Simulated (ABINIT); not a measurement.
# NbRu (P4/mmm) in ABINIT: reference runs

Aim: a first look at NbRu with PBEsol, on the cell as given.

Everything below comes from runs of ABINIT 10.8.3 (patched build). Logs are shortened: lines on timing, memory, paths and dates and some standing lists are left out, and cuts for length are marked. The log counts tension as positive stress, the text compression.

## Step 1: Starting point

Symmetry: P4/mmm, No. 123, tetragonal system. The conventional cell has a = 3.000 Å, b = 3.000 Å, c = 3.380 Å, α = 90.00°, β = 90.00°, γ = 90.00°. Ru (site symmetry 4/mmm) is surrounded by 8 Nb at 2.71 Å and 4 Ru at 3.00 Å. Nb (site symmetry 4/mmm) has 8 Ru at 2.71 Å and 4 Nb at 3.00 Å as nearest neighbours.

## Step 2: Single point, PBEsol

run.abi reads:

```
pp_dirpath "./"
pseudos "Ru.upf, Nb.upf"

acell 3.0 3.0 3.38 Angstrom
rprim
     1.0000000000     0.0000000000     0.0000000000
     0.0000000000     1.0000000000     0.0000000000
     0.0000000000     0.0000000000     1.0000000000
ntypat 2
znucl 44 41
natom 2
typat 1 2
xred
     0.5000000000     0.5000000000     0.5000000000
     0.0000000000     0.0000000000     0.0000000000

ecut 42.0

kptopt 1
ngkpt 9 9 8
nshiftk 1
shiftk 0.0 0.0 0.0

ixc -116133

nband 19
occopt 3
tsmear 0.05 eV

nstep 100
tolvrs 1.0e-10

iomode 3
prtwf 0
prtden 0
prteig 0
prtebands 0
enunit 2
```

Potentials or basis: PseudoDojo NC SR PBEsol v0.4.1 standard.

Run with:

```console
> abinit run.abi > log 2>&1
```

run.abo:

```text
.Version 10.8.3 of ABINIT
 Symmetries : space group P4/m m m (#123); Bravais tP (primitive tetrag.)
================================================================================
 Values of the parameters that define the memory need of the present run
     intxc =       0    ionmov =       0      iscf =       7    lmnmax =       6
     lnmax =       6     mgfft =      40  mpssoang =       3    mqgrid =    3001
     natom =       2  nloc_mem =       1    nspden =       1   nspinor =       1
    nsppol =       1      nsym =      16    n1xccc =    2501    ntypat =       2
    occopt =       3   xclevel =       2
       mpw =        2689          nfft =       51840          nkpt =          75
================================================================================
================================================================================

--------------------------------------------------------------------------------
------------- Echo of variables that govern the present computation ------------
--------------------------------------------------------------------------------
 -outvars: echo values of preprocessed input variables --------
            acell      5.6691783777E+00  5.6691783777E+00  6.3872743056E+00 Bohr
              amu      1.01070000E+02  9.29063800E+01
             ecut      4.20000000E+01 Hartree
           enunit           2
                       outvar_i_n : Printing only first  50 k-points.
              ixc     -116133
                       outvar_i_n : Printing only first  50 k-points.
         kptrlatt        9    0    0      0    9    0      0    0    8
          kptrlen      5.10226054E+01
            natom           2
            nband          19
            ngfft          36      36      40
             nkpt          75
            nstep         100
             nsym          16
           ntypat           2
                       prtocc : prtvol=0, do not print more k-points.
           occopt           3
           prtden           0
        prtebands           0
           prteig           0
            prtwf           0
          spgroup         123
           tolvrs      1.00000000E-10
           tsmear      1.83746611E-03 Hartree
            typat      1  2
                       outvars : Printing only first  50 k-points.
           xangst      1.5000000000E+00  1.5000000000E+00  1.6900000000E+00
                       0.0000000000E+00  0.0000000000E+00  0.0000000000E+00
            xcart      2.8345891889E+00  2.8345891889E+00  3.1936371528E+00
                       0.0000000000E+00  0.0000000000E+00  0.0000000000E+00
             xred      5.0000000000E-01  5.0000000000E-01  5.0000000000E-01
                       0.0000000000E+00  0.0000000000E+00  0.0000000000E+00
            znucl       44.00000   41.00000

================================================================================

 chkinp: Checking input parameters for consistency.

================================================================================
== DATASET  1 ==================================================================

--- !DatasetInfo
iteration_state: {dtset: 1, }
dimensions: {natom: 2, nkpt: 75, mband: 19, nsppol: 1, nspinor: 1, nspden: 1, mpw: 2689, }
cutoff_energies: {ecut:  42.0, pawecutdg:  -1.0, }
electrons: {nelect:   2.90000000E+01, charge:   0.00000000E+00, occopt:   3.00000000E+00, tsmear:   1.83746611E-03, }
meta: {optdriver: 0, ionmov: 0, optcell: 0, iscf: 7, paral_kgb: 0, }
...

 Real(R)+Recip(G) space primitive vectors, cartesian coordinates (Bohr,Bohr^-1):
 R(1)=  5.6691784  0.0000000  0.0000000  G(1)=  0.1763924  0.0000000  0.0000000
 R(2)=  0.0000000  5.6691784  0.0000000  G(2)=  0.0000000  0.1763924  0.0000000
 R(3)=  0.0000000  0.0000000  6.3872743  G(3)=  0.0000000  0.0000000  0.1565613
 Unit cell volume ucvol=  2.0528434E+02 bohr^3
 Angles (23,13,12)=  9.00000000E+01  9.00000000E+01  9.00000000E+01 degrees

 getcut: wavevector=  0.0000  0.0000  0.0000  ngfft=  36  36  40
         ecut(hartree)=     42.000   => boxcut(ratio)=   2.14662

--- Pseudopotential description ------------------------------------------------
- pspini: atom type   1  psp file is ./Ru.upf
12 -116133 2 -1 1584                          pspcod,pspxc,lmax,lloc,mmax
     nproj     2     2     2

- pspini: atom type   2  psp file is ./Nb.upf
12 -116133 2 -1 1660                          pspcod,pspxc,lmax,lloc,mmax
     nproj     2     2     2

   1.04143137E+03                                ecore*ucvol(ha*bohr**3)
--------------------------------------------------------------------------------

================================================================================

--- !BeginCycle
iteration_state: {dtset: 1, }
solver: {iscf: 7, nstep: 100, nline: 4, wfoptalg: 0, }
tolerances: {tolvrs: 1.00E-10, }
...

     iter   Etot(hartree)      deltaE(h)  residm     vres2
 ETOT  1  -163.16730234651    -1.632E+02 2.348E-01 1.750E+02
 ETOT  2  -163.16317471079     4.128E-03 1.185E-01 6.324E+02
 ETOT  3  -163.21506529917    -5.189E-02 1.803E-02 4.315E+02
 ETOT  4  -163.28804147528    -7.298E-02 1.188E-02 3.612E+00
 ETOT  5  -163.28862400839    -5.825E-04 1.209E-03 3.425E-02
 ETOT  6  -163.28862938610    -5.378E-06 4.185E-04 3.451E-04
 ETOT  7  -163.28862945817    -7.207E-08 3.978E-04 7.346E-06
 ETOT  8  -163.28862945972    -1.545E-09 1.295E-04 1.494E-08
 ETOT  9  -163.28862945975    -3.376E-11 1.723E-04 1.662E-09
 ETOT 10  -163.28862945976    -3.780E-12 7.108E-05 4.097E-10
 ETOT 11  -163.28862945976    -2.728E-12 1.047E-04 3.215E-12

 At SCF step   11       vres2   =  3.22E-12 < tolvrs=  1.00E-10 =>converged.

 Cartesian components of stress tensor (hartree/bohr^3)
  sigma(1 1)= -1.90537068E-04  sigma(3 2)=  0.00000000E+00
  sigma(2 2)= -1.90537068E-04  sigma(3 1)=  0.00000000E+00
  sigma(3 3)= -1.20181960E-04  sigma(2 1)=  0.00000000E+00

--- !ResultsGS
iteration_state: {dtset: 1, }
comment   : Summary of ground state results
lattice_vectors:
- [  5.6691784,   0.0000000,   0.0000000, ]
- [  0.0000000,   5.6691784,   0.0000000, ]
- [  0.0000000,   0.0000000,   6.3872743, ]
lattice_lengths: [   5.66918,    5.66918,    6.38727, ]
lattice_angles: [ 90.000,  90.000,  90.000, ] # degrees, (23, 13, 12)
lattice_volume:   2.0528434E+02
convergence: {deltae: -2.728E-12, res2:  3.215E-12, residm:  1.047E-04, diffor: null, }
etotal    :  -1.63288629E+02
entropy   :   0.00000000E+00
fermie    :   6.24738434E-01
cartesian_stress_tensor: # hartree/bohr^3
- [ -1.90537068E-04,   0.00000000E+00,   0.00000000E+00, ]
- [  0.00000000E+00,  -1.90537068E-04,   0.00000000E+00, ]
- [  0.00000000E+00,   0.00000000E+00,  -1.20181960E-04, ]
pressure_GPa:   4.9158E+00
xred      :
- [  5.0000E-01,   5.0000E-01,   5.0000E-01, Ru]
- [  0.0000E+00,   0.0000E+00,   0.0000E+00, Nb]
cartesian_forces: # hartree/bohr
- [ -0.00000000E+00,  -0.00000000E+00,  -0.00000000E+00, ]
- [ -0.00000000E+00,  -0.00000000E+00,  -0.00000000E+00, ]
force_length_stats: {min:   0.00000000E+00, max:   0.00000000E+00, mean:   0.00000000E+00, }
...

 Integrated electronic density in atomic spheres:
 ------------------------------------------------
 Atom  Sphere_radius  Integrated_density
    1        2.00000         12.91685973
    2        2.00000          9.38957118
================================================================================

 ----iterations are completed or convergence reached----

 Mean square residual over all n,k,spin=   51.945E-08; max=  10.465E-05
 reduced coordinates (array xred) for    2 atoms
       0.500000000000      0.500000000000      0.500000000000
       0.000000000000      0.000000000000      0.000000000000
 rms dE/dt=  0.0000E+00; max dE/dt=  0.0000E+00; dE/dt below (all hartree)
    1       0.000000000000      0.000000000000      0.000000000000
    2       0.000000000000      0.000000000000      0.000000000000

 cartesian coordinates (angstrom) at end:
    1      1.50000000000000     1.50000000000000     1.69000000000000
    2      0.00000000000000     0.00000000000000     0.00000000000000

 cartesian forces (hartree/bohr) at end:
    1     -0.00000000000000    -0.00000000000000    -0.00000000000000
    2     -0.00000000000000    -0.00000000000000    -0.00000000000000
 frms,max,avg= 0.0000000E+00 0.0000000E+00   0.000E+00  0.000E+00  0.000E+00 h/b

 cartesian forces (eV/Angstrom) at end:
    1     -0.00000000000000    -0.00000000000000    -0.00000000000000
    2     -0.00000000000000    -0.00000000000000    -0.00000000000000
 frms,max,avg= 0.0000000E+00 0.0000000E+00   0.000E+00  0.000E+00  0.000E+00 e/A
 length scales=  5.669178377723  5.669178377723  6.387274305568 bohr
              =  3.000000000000  3.000000000000  3.380000000000 angstroms
 Fermi (or HOMO) energy (hartree) =   0.62474   Average Vxc (hartree)=  -0.51450
 Eigenvalues (hartree) for nkpt=  75  k points:
 kpt#   1, nband= 19, wtk=  0.00154, kpt=  0.0000  0.0000  0.0000 (reduced coord)
  -2.05043   -1.40294   -0.95052   -0.94618   -0.94618   -0.52097   -0.51374   -0.51374
   0.34790    0.40587    0.41590    0.53759    0.53759    0.57541    0.63385    0.68804
   0.76633    0.77401    0.77401
      occupation numbers for kpt#   1
   2.00000    2.00000    2.00000    2.00000    2.00000    2.00000    2.00000    2.00000
   2.00000    2.00000    2.00000    2.00000    2.00000    2.00000    0.01397    0.00000
   0.00000    0.00000    0.00000
 prteigrs : prtvol=0 or 1, do not print more k-points.

 Fermi (or HOMO) energy (eV) =  17.00000   Average Vxc (eV)= -14.00033
 Eigenvalues (   eV  ) for nkpt=  75  k points:
 kpt#   1, nband= 19, wtk=  0.00154, kpt=  0.0000  0.0000  0.0000 (reduced coord)
 -55.79491  -38.17595  -25.86509  -25.74698  -25.74698  -14.17641  -13.97945  -13.97945
   9.46678   11.04423   11.31716   14.62857   14.62857   15.65769   17.24786   18.72257
  20.85290   21.06200   21.06200
 prteigrs : prtvol=0 or 1, do not print more k-points.

--- !EnergyTerms
iteration_state     : {dtset: 1, }
comment             : Components of total free energy in Hartree
kinetic             :  5.07799409224328E+01
hartree             :  2.26959562002329E+01
xc                  : -3.00030949299842E+01
Ewald energy        : -1.30456459838525E+02
psp_core            :  5.07311661122093E+00
local_psp           : -9.68299971019949E+01
non_local_psp       :  1.54528396680686E+01
internal            : -1.63287698468548E+02
'-kT*entropy'       : -9.30991210020572E-04
total_energy        : -1.63288629459758E+02
total_energy_eV     : -4.44330996580636E+03
band_energy         : -9.13345870143143E+00
...

 Cartesian components of stress tensor (hartree/bohr^3)
  sigma(1 1)= -1.90537068E-04  sigma(3 2)=  0.00000000E+00
  sigma(2 2)= -1.90537068E-04  sigma(3 1)=  0.00000000E+00
  sigma(3 3)= -1.20181960E-04  sigma(2 1)=  0.00000000E+00

-Cartesian components of stress tensor (GPa)         [Pressure=  4.9158E+00 GPa]
- sigma(1 1)= -5.60579408E+00  sigma(3 2)=  0.00000000E+00
- sigma(2 2)= -5.60579408E+00  sigma(3 1)=  0.00000000E+00
- sigma(3 3)= -3.53587534E+00  sigma(2 1)=  0.00000000E+00

== END DATASET(S) ==============================================================
================================================================================

 -outvars: echo values of variables after computation  --------
            acell      5.6691783777E+00  5.6691783777E+00  6.3872743056E+00 Bohr
           etotal     -1.6328862946E+02
            fcart     -0.0000000000E+00 -0.0000000000E+00 -0.0000000000E+00
                      -0.0000000000E+00 -0.0000000000E+00 -0.0000000000E+00
           strten     -1.9053706795E-04 -1.9053706795E-04 -1.2018196017E-04
                       0.0000000000E+00  0.0000000000E+00  0.0000000000E+00
           xangst      1.5000000000E+00  1.5000000000E+00  1.6900000000E+00
                       0.0000000000E+00  0.0000000000E+00  0.0000000000E+00
             xred      5.0000000000E-01  5.0000000000E-01  5.0000000000E-01
                       0.0000000000E+00  0.0000000000E+00  0.0000000000E+00
 Calculation completed.
```

Wall time 2.2 min (1 thread of Arm Neoverse V1, shared host); peak memory 0.12 GiB.

Results:

```yaml
Free_energy: -4443.3100 eV
Pressure: 4.9 GPa
Band_gap_on_the_k_mesh: none (metal or under the smearing width)
Valence_electrons_inside_the_program's_atomic_spheres: Ru 12.92; Nb 9.39
```
